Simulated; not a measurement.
Input deck for the program, then the block of the output on the nuclei.

The cell is a computed structure from the Materials Project (it need not be an observed phase), atoms as given.

```yaml
crystal:
  lattice:
    - [-3.9224171, 3.9224171, 5.8051714]
    - [3.9224171, -3.9224171, 5.8051714]
    - [3.9224171, 3.9224171, -5.8051714]
  atoms:
    - { symbol: Rb, position: [0.17979896, 0.67979896, 0.85959792] }
    - { symbol: Rb, position: [0.82020104, 0.32020104, 0.14040208] }
    - { symbol: Rb, position: [0.67979896, 0.82020104, 0.5] }
    - { symbol: Rb, position: [0.32020104, 0.17979896, 0.5] }
    - { symbol: Rb, position: [0.25, 0.25, 0.0] }
    - { symbol: Rb, position: [0.75, 0.75, 0.0] }
    - { symbol: Zn, position: [0.25, 0.75, 0.5] }
    - { symbol: Zn, position: [0.75, 0.25, 0.5] }
    - { symbol: H, position: [0.45411803, 0.95411803, 0.73993943] }
    - { symbol: H, position: [0.2141786, 0.7141786, 0.26006057] }
    - { symbol: H, position: [0.95411803, 0.2141786, 0.5] }
    - { symbol: H, position: [0.7141786, 0.45411803, 0.5] }
    - { symbol: H, position: [0.54588197, 0.04588197, 0.26006057] }
    - { symbol: H, position: [0.7858214, 0.2858214, 0.73993943] }
    - { symbol: H, position: [0.04588197, 0.7858214, 0.5] }
    - { symbol: H, position: [0.2858214, 0.54588197, 0.5] }
    - { symbol: H, position: [0.5, 0.5, 0.0] }
    - { symbol: H, position: [0.0, 0.0, 0.0] }
kpoints:
  mp_grid: { grid: [5, 5, 5] }
scf:
  occupations: { method: fermi_dirac, width: 0.02 }
hamiltonian:
  xc: pbe
  pseudopotentials: { kind: paw }
output:
  forces: true
  stress: true
  populations: true
  efg:
    quadrupole_moments_barn: { Rb: 0.1335, Zn: 0.122, H: 0.00285783 }
    contact_densities: true
```

```sh
dft run input.yaml --threads 1 --pin off --max-ram 2560MiB --backend cpu --events-out ev --progress --plain --runs-dir out
```

Of the output, the block on the nuclei alone is shown; the set-up, the SCF iterations, energies, forces and stress are cut. One atom of each set with nearly equal values is shown.

```
--- PAW observables at the nuclei: V_zz in 10²¹ V/m², potentials from the cell's mean, atoms counted from 1 ---
  atom   1  Rb V_zz =    -3.074485   η = 0.0241   by run symmetry: allowed   C_q = -9.9245 MHz
            electrostatic potential = -5302.942469 V   contact ρ = 361972.566109 e/Å³
  atom   5  Rb V_zz =    -3.293345   η = 0.0000   by run symmetry: allowed   C_q = -10.6310 MHz
            electrostatic potential = -5302.802559 V   contact ρ = 361971.460967 e/Å³
  atom   7  Zn V_zz =    -0.844212   η = 0.0000   by run symmetry: allowed   C_q = -2.4904 MHz
            electrostatic potential = -3938.770697 V   contact ρ = 166613.336630 e/Å³
  atom   9  H  V_zz =    +0.725434   η = 0.0151   by run symmetry: allowed   C_q = +0.0501 MHz
            electrostatic potential = -40.282062 V   contact ρ = 2.769385 e/Å³
  atom  17  H  V_zz =    -0.004177   η = 0.0000   by run symmetry: allowed   C_q = -0.0003 MHz
            electrostatic potential = -41.439079 V   contact ρ = 2.655605 e/Å³
```

Hardware: 1 thread of Arm Neoverse V1 (aarch64; 8 cores open to the job, memory cap 2.5 GiB, no GPU), a shared host with a load of 0.2 a core. Wall time 38 s, CPU time 37 s, peak memory 0.73 GiB.

Without spin–orbit coupling (the program notes it for Rb) the gradients can shift by some per cent, and by up to a factor of two, as the program warns.
